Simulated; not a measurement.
# Calculated with an electronic-structure code: InAu₃, vacancy hop by nudged elastic band

input.yaml:

```yaml
crystal:
  lattice:
    - [5.880417, 0.0, 0.0]
    - [0.0, 9.518574, 0.0]
    - [0.0, 0.0, 5.182468]
  atoms:
    - { symbol: Au, position: [-0.00304851, 0.25290299, 0.66765293] }
    - { symbol: Au, position: [0.49545429, -0.0002004, 0.3392528] }
    - { symbol: In, position: [0.00351147, -0.00166361, 0.33605436] }
    - { symbol: In, position: [0.49417469, 0.2499873, 0.67457138] }
    - { symbol: Au, position: [0.25284334, -0.00164687, 0.82567079] }
    - { symbol: Au, position: [0.75309491, 0.00320182, 0.8376355] }
    - { symbol: Au, position: [0.74773212, 0.24854928, 0.16509437] }
    - { symbol: Au, position: [0.24725158, 0.250447, 0.16583993] }
    - { symbol: Au, position: [0.00215209, 0.75064476, 0.66590965] }
    - { symbol: Au, position: [0.49855233, 0.50033204, 0.32125326] }
    - { symbol: In, position: [0.4992974, 0.74640328, 0.6775714] }
    - { symbol: Au, position: [0.25602686, 0.50068203, 0.82986523] }
    - { symbol: Au, position: [0.74293585, 0.49722624, 0.8323059] }
    - { symbol: Au, position: [0.75535266, 0.75010574, 0.16722619] }
    - { symbol: Au, position: [0.24902725, 0.75128708, 0.16885364] }
kpoints:
  mp_grid: { grid: [3, 2, 3] }
magnetization:
  spin_polarized: false
scf:
  occupations: { method: fermi_dirac, width: 0.1 }
hamiltonian:
  pseudopotentials: { kind: paw }
  xc: pbe
basis:
  ecutwfc: 420
neb:
  images: 3
  relax_end_points: true
  climbing: true
  f_tol: 0.1
  max_iterations: 40
  order_check: false
  final_atoms:
    - { symbol: Au, position: [-0.00304851, 0.25290299, 0.66765293] }
    - { symbol: Au, position: [0.49545429, -0.0002004, 0.3392528] }
    - { symbol: In, position: [0.00351147, -0.00166361, 0.33605436] }
    - { symbol: In, position: [0.00220784, 0.50247632, 0.33290569] }
    - { symbol: Au, position: [0.25284334, -0.00164687, 0.82567079] }
    - { symbol: Au, position: [0.75309491, 0.00320182, 0.8376355] }
    - { symbol: Au, position: [0.74773212, 0.24854928, 0.16509437] }
    - { symbol: Au, position: [0.24725158, 0.250447, 0.16583993] }
    - { symbol: Au, position: [0.00215209, 0.75064476, 0.66590965] }
    - { symbol: Au, position: [0.49855233, 0.50033204, 0.32125326] }
    - { symbol: In, position: [0.4992974, 0.74640328, 0.6775714] }
    - { symbol: Au, position: [0.25602686, 0.50068203, 0.82986523] }
    - { symbol: Au, position: [0.74293585, 0.49722624, 0.8323059] }
    - { symbol: Au, position: [0.75535266, 0.75010574, 0.16722619] }
    - { symbol: Au, position: [0.24902725, 0.75128708, 0.16885364] }
```

The command:

```bash
dft run input.yaml --threads 4 --pin off --max-ram 8192MiB --backend cpu --events-out ev --progress --plain --runs-dir out
```

Origin of the cell: a database entry, scaled a little.

The cell is 1×2×1 cells of InAu3 with one In taken out; atom 4 (In) hops into the empty site, 4.16 Å away before the end points are relaxed. All atoms were shaken by about 0.02 Å first.

Output (shortened):

```
SCF iter   1: F=—  HF=-174586.137228 eV  Δρ=3.34e-3  dr2=4.95e-2  defer=119
SCF iter   2: F=—  HF=-174586.136013 eV  Δρ=1.26e-3  dr2=4.50e-3  defer=121
SCF iter   3: F=—  HF=-174586.135335 eV  Δρ=5.84e-4  dr2=1.53e-3  defer=121
SCF iter   4: F=—  HF=-174586.134968 eV  Δρ=1.48e-4  dr2=9.81e-5  defer=121
SCF iter   5: F=—  HF=-174586.134929 eV  Δρ=3.36e-5  dr2=5.99e-6  defer=121
SCF iter   6: F=—  HF=-174586.134929 eV  Δρ=1.01e-5  dr2=3.91e-7  defer=121
SCF iter   7: F=-174586.134929 eV  HF=-174586.134929 eV  Δρ=2.79e-6  dr2=4.43e-8
NEB iter   1: max|band force component| = 1.272e1 eV/Å  barrier→ = 13.4885 eV  barrier← = 13.4887 eV  Δτ_max = 0.2000 Å  (39 SCF iters)
NEB iter   2: max|band force component| = 5.117e0 eV/Å  barrier→ = 5.0746 eV  barrier← = 5.0748 eV  Δτ_max = 0.1701 Å  (24 SCF iters)
NEB iter   3: max|band force component| = 2.511e0 eV/Å  barrier→ = 2.5995 eV  barrier← = 2.5997 eV  Δτ_max = 0.1985 Å  (24 SCF iters)
NEB iter   4: max|band force component| = 1.043e0 eV/Å  barrier→ = 1.2975 eV  barrier← = 1.2977 eV  Δτ_max = 0.1992 Å  (24 SCF iters)
NEB iter   5: max|band force component| = 4.941e-1 eV/Å  barrier→ = 0.8212 eV  barrier← = 0.8214 eV  CI = image 2  Δτ_max = 0.1954 Å  (23 SCF iters)
NEB iter   6: max|band force component| = 2.872e-1 eV/Å  barrier→ = 0.5625 eV  barrier← = 0.5626 eV  CI = image 2  Δτ_max = 0.1954 Å  (25 SCF iters)
NEB iter   7: max|band force component| = 2.487e-1 eV/Å  barrier→ = 0.4065 eV  barrier← = 0.4067 eV  CI = image 2  Δτ_max = 0.1444 Å  (25 SCF iters)
NEB iter   8: max|band force component| = 1.911e-1 eV/Å  barrier→ = 0.3390 eV  barrier← = 0.3391 eV  CI = image 2  Δτ_max = 0.1924 Å  (22 SCF iters)
NEB iter   9: max|band force component| = 3.077e-1 eV/Å  barrier→ = 0.2925 eV  barrier← = 0.2927 eV  CI = image 1  Δτ_max = 0.0977 Å  (24 SCF iters)
NEB iter  10: max|band force component| = 4.587e-1 eV/Å  barrier→ = 0.2914 eV  barrier← = 0.2916 eV  CI = image 3  Δτ_max = 0.1916 Å  (23 SCF iters)
NEB iter  11: max|band force component| = 6.299e-1 eV/Å  barrier→ = 0.2868 eV  barrier← = 0.2869 eV  CI = image 1  Δτ_max = 0.1762 Å  (25 SCF iters)
NEB iter  12: max|band force component| = 2.796e-1 eV/Å  barrier→ = 0.2796 eV  barrier← = 0.2798 eV  CI = image 3  Δτ_max = 0.1980 Å  (23 SCF iters)
NEB iter  13: max|band force component| = 2.508e-1 eV/Å  barrier→ = 0.2772 eV  barrier← = 0.2774 eV  CI = image 3  Δτ_max = 0.1007 Å  (25 SCF iters)
NEB iter  14: max|band force component| = 1.090e-1 eV/Å  barrier→ = 0.2905 eV  barrier← = 0.2907 eV  CI = image 3  Δτ_max = 0.1979 Å  (23 SCF iters)
NEB iter  15: max|band force component| = 1.163e-1 eV/Å  barrier→ = 0.2891 eV  barrier← = 0.2892 eV  CI = image 3  Δτ_max = 0.0999 Å  (24 SCF iters)
NEB iter  16: max|band force component| = 5.178e-2 eV/Å  barrier→ = 0.2848 eV  barrier← = 0.2850 eV  CI = image 3  Δτ_max = 0.0000 Å  (22 SCF iters)
--- NEB band (5 images, 16 band iterations, 395 SCF iterations, 41 more in tests of the images' electronic states and relaxations of end points) ---
  forward barrier  = 0.284846 eV
  backward barrier = 0.285031 eV
  lagrangian_above_aufbau_ev (what the smearing adds, to first order; not taken off the barriers): saddle image -0.086393 eV, end points -0.091685 and -0.091133 eV
  climbing image's point = of an order that was not read
  energies are F+E_penalty+E_count in eV, relative to image 0
  image     s (Å)  Δ vs image 0  max|band force component| (eV/Å)
      0    0.0000      0.000000                                 —
      1    2.9515      0.230979                          5.178e-2
      2    5.9031      0.039151                          3.909e-2
  *   3    8.8549      0.284846                          3.225e-2
      4   10.8592     -0.000186                                 —
```

The converged band:

```tsv
image	path over all atoms (Å)	ΔF (eV)	In x	y	z (Å)
0	0.00	0.000	2.94	2.42	3.45
1	2.95	0.231	2.27	3.14	3.36
2	5.90	0.039	1.38	3.59	2.54
3	8.85	0.285	0.44	4.29	1.76
4	10.86	0.000	0.00	4.72	1.74
```

Relaxed start, forces in eV/Å:

```xyz
15
Lattice="5.880 0.000 0.000 0.000 9.519 0.000 0.000 0.000 5.182" Properties=species:S:1:pos:R:3:forces:R:3 pbc="T T T" image=0
Au   -0.002    2.455    3.398   -0.003   -0.004    0.000
Au    2.938    0.000    1.781   -0.002   -0.002    0.008
In   -0.005   -0.002    1.763    0.006    0.002    0.011
In    2.937    2.424    3.447    0.004   -0.017    0.009
Au    1.485   -0.002    4.362    0.014    0.000   -0.007
Au    4.389    0.001    4.366   -0.015   -0.003   -0.012
Au    4.441    2.455    0.863    0.000    0.001   -0.004
Au    1.434    2.450    0.860    0.001    0.010    0.000
Au   -0.002    7.061    3.402    0.002    0.008   -0.002
Au    2.935    4.758    1.705    0.002    0.000   -0.013
In    2.940    7.093    3.450    0.001    0.014    0.007
Au    1.420    4.759    4.326   -0.009    0.000    0.005
Au    4.457    4.758    4.322    0.007    0.002    0.008
Au    4.444    7.061    0.865    0.001   -0.005   -0.009
Au    1.439    7.066    0.864   -0.009   -0.005   -0.002
```

Highest image (3), forces in eV/Å:

```xyz
15
Lattice="5.880 0.000 0.000 0.000 9.519 0.000 0.000 0.000 5.182" Properties=species:S:1:pos:R:3:forces:R:3 pbc="T T T" image=3
Au   -0.438    2.150    3.610   -0.011    0.012   -0.002
Au    2.712    0.399    2.281    0.015   -0.001   -0.025
In   -0.167    0.059    1.741   -0.006   -0.010   -0.010
In    0.435    4.288    1.765   -0.013   -0.001    0.007
Au    0.856   -0.290    4.295    0.009    0.006    0.011
Au    3.749    0.135    4.829   -0.013   -0.014    0.014
Au    4.227    2.518    1.120   -0.012   -0.002    0.004
Au    1.599    2.141    0.320    0.024   -0.032    0.004
Au    0.273    6.753    3.101   -0.004    0.008    0.005
Au    3.228    4.962    1.811    0.011    0.001   -0.005
In    3.266    7.261    3.393    0.006    0.026    0.000
Au    1.793    4.694    4.369    0.001   -0.006    0.000
Au    4.662    4.655    4.399    0.001   -0.017   -0.009
Au    4.928    7.107    0.589   -0.018    0.013    0.006
Au    1.956    7.306    0.821    0.010    0.016    0.000
```

Relaxed end, forces in eV/Å:

```xyz
15
Lattice="5.880 0.000 0.000 0.000 9.519 0.000 0.000 0.000 5.182" Properties=species:S:1:pos:R:3:forces:R:3 pbc="T T T" image=4
Au    0.001    2.380    3.482    0.000    0.000   -0.002
Au    2.941    0.075    1.786    0.000    0.000   -0.001
In    0.001    0.044    1.735    0.000    0.000    0.001
In    0.001    4.716    1.735    0.000    0.000    0.001
Au    1.504    0.076    4.323    0.001   -0.001    0.000
Au    4.378    0.076    4.323   -0.001   -0.001    0.000
Au    4.362    2.380    0.863    0.000    0.000   -0.001
Au    1.521    2.380    0.862    0.000    0.000    0.000
Au    0.001    7.139    3.402    0.000    0.000    0.003
Au    2.941    4.685    1.786    0.000    0.000   -0.001
In    2.941    7.139    3.420    0.000    0.000    0.000
Au    1.504    4.684    4.323    0.001    0.000    0.000
Au    4.378    4.684    4.323   -0.001    0.001    0.000
Au    4.430    7.139    0.820    0.001    0.000    0.000
Au    1.452    7.139    0.820   -0.001    0.000    0.000
```

Barrier of this path: 0.28 eV forwards, 0.29 eV backwards, after 16 band iterations.

Caveats: no moments, though an odd count or open d shells may carry them; no spin-orbit coupling, though heavy elements are present; the k mesh is coarse if the cell is a metal; a small cell with a neutral vacancy and no spin, whose shape can make like sites unlike; the cell is held at a rescaled volume, and strain moves barriers; the hop was drawn among near neighbours and need not be the easiest path; few images and a loose tolerance, and neither the top nor the ends were tested for their order; the path has more than one hump.

It ran for 16 min on 4 threads of Arm Neoverse V2 (shared host), peak memory 2.4 GiB, from the program's own first density.
